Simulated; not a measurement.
Deforming EuP

```yaml
crystal:
  lattice:
    - [0.00000, 2.95807, 2.95807]
    - [2.95807, 0.00000, 2.95807]
    - [2.95807, 2.95807, 0.00000]
  atoms:
    - { symbol: Eu, position: [0.00000, 0.00000, 0.00000] }
    - { symbol: P, position: [0.50000, 0.50000, 0.50000] }
```

Atom numbers follow the list: Eu1, P2.

Structure from Materials Project entry mp-20300 (possibly hypothetical), not relaxed further.

Where the f shell is localised, expect the real compound to differ from this run without U.

The magnetic state is the one reached from the start moments; no search over orders was made, so it needn't be the ground state.

No spin–orbit coupling, which matters for the heavy atoms here.

All numbers below come from DFT, PBEsol, all-electron LAPW, scalar-relativistic.

The runs use a Γ-centred 10×10×10 k mesh, Fermi–Dirac smearing of 0.05 eV, basis error target 0.25 meV/atom, spin-polarised from start moments Eu1 7 μB.

The unchanged cell is at -4.29 GPa.

In a metal, stresses and small energies carry noise from the k mesh.

x, y and z are the Cartesian axes of the cell as listed; fractional coordinates follow a strain, and an engineering shear is twice the off-diagonal strain component.

(1) One change gave: energy change +1 meV/atom; stress change (xx, yy, zz, yz, xz, xy) 0.01, 0.01, 0.00, 0.00, 0.00, 0.65 GPa, compression positive; moment 6.23 → 6.24 μB. Which change was it?
A. xy engineering shear strain of -3 %
B. atom 2 (P) moved by (0.0693, 0.0693, 0.0693) Å
C. z strained by +2 % at fixed volume

Results:

(1) A. For z strained by +2 % at fixed volume: energy change +5 meV/atom; stress change (xx, yy, zz, yz, xz, xy) 1.05, 1.05, -1.77, 0.00, 0.00, 0.00 GPa, compression positive; moment 6.23 → 6.24 μB. For atom 2 (P) moved by (0.0693, 0.0693, 0.0693) Å: energy change +13 meV/atom; stress change (xx, yy, zz, yz, xz, xy) 0.21, 0.21, 0.21, -0.08, -0.08, -0.08 GPa, compression positive; change of the force on P2 (-0.244, -0.244, -0.244) eV/Å; moment 6.23 → 6.22 μB.

Cost: 4 timed runs behind this (inputs of 2 atoms) needed 75 s to 4 min of wall time each, on one thread of Arm Neoverse V1 (where recorded). Launch command of the longest: `dft run input.yaml --threads 1 --pin off --max-ram 3072MiB --backend cpu --events-out ev --progress --plain --runs-dir out`. Some hosts were shared with other jobs. The program was a development build.
